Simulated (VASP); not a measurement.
Set up this calculation in VASP 6.6.1, as the native input.

| Quantity | Value |
| --- | --- |
| Task | relaxation of cell and atoms |
| Functional | HF |
| Potentials or basis | VASP PAW PBE potentials, release 64 (Hg, S) |
| Cutoff | 600 eV |
| k mesh | 4 × 4 × 4 |
| Occupations | fermi-dirac, width 0.05 eV |
| Spin | no spin polarisation |
| Grid for exact exchange (PRECFOCK) | Normal |
| Exchange at q = 0 | truncated |
| Further INCAR settings | ALGO = Normal; EDIFF = 1e-06; IBRION = 2; EDIFFG = -0.01; NSW = 40; ISIF = 3 |

Crystal: HgS.

```
Hg S
1.0
     0.00000    2.92585    2.92585
     2.92585    0.00000    2.92585
     2.92585    2.92585    0.00000
Hg S
1 1
Direct
  0.00000 0.00000 0.00000
  0.75000 0.75000 0.75000
```

Measurements of this composition are mostly on another form, of space group No. 152.

These files were run (other wordings do the same):

POSCAR

```
HgS
1.0
    0.0000000000      2.9258500000      2.9258500000
    2.9258500000      0.0000000000      2.9258500000
    2.9258500000      2.9258500000      0.0000000000
Hg S
1 1
Direct
    0.0000000000      0.0000000000      0.0000000000
    0.7500000000      0.7500000000      0.7500000000
```

INCAR.step1

```
PREC = Accurate
ENCUT = 600
EDIFF = 1E-5
ISMEAR = -1
SIGMA = 0.05
LREAL = F
LASPH = T
NELM = 80
ALGO = Normal
LWAVE = T
LCHARG = F
GGA = PE
```

INCAR.step2

```
PREC = Accurate
ENCUT = 600
EDIFF = 1E-6
ISMEAR = -1
SIGMA = 0.05
LREAL = F
LASPH = T
NELM = 80
ALGO = Normal
ISIF = 3
LWAVE = F
LCHARG = F
GGA = PE
LHFCALC = T
AEXX = 1.0
ALDAC = 0.0
AGGAC = 0.0
PRECFOCK = Normal
HFRCUT = -1
IBRION = 2
NSW = 40
EDIFFG = -0.01
ISTART = 1
```

KPOINTS

```
regular mesh
0
Gamma
  4 4 4
```

Potentials or basis: VASP PAW PBE potentials, release 64 (Hg, S).

Launch:

```console
$ cat potpaw_PBE.64/Hg/POTCAR potpaw_PBE.64/S/POTCAR > POTCAR
$ cp INCAR.step1 INCAR
$ mpirun -np 1 vasp_std > vasp.out
$ cp INCAR.step2 INCAR
$ mpirun -np 1 vasp_std > vasp.out
```

Results of the run:

- Relaxed volume: 27.81 Å³/atom
- Relaxed cell: a = 4.285 Å, b = 4.285 Å, c = 4.285 Å, α = 60.00°, β = 60.00°, γ = 60.00°
- Space group after relaxing (to 0.05 Å): F-43m (No. 216)
- Energy gained by relaxing: 60.4 meV/atom
- Ionic steps: 3
- Pressure after relaxing: 0.0 GPa
- Band gap on the k mesh: 6.35 eV, direct

Caveat: the k mesh is coarse (spacing up to 0.46 Å⁻¹), so the values aren't converged, least of all with exact exchange; the PAW data sets were made with another functional, which shifts forces and pressure a little; spin-orbit coupling is left out, which moves the levels of the heavy elements; the volume moved by +11 % from the deposited cell, more than functionals usually miss.

Run time: 30 min on 1 thread of Intel(R) Xeon(R) Platinum 8488C (Sapphire Rapids) (shared host), peak memory 0.21 GiB.
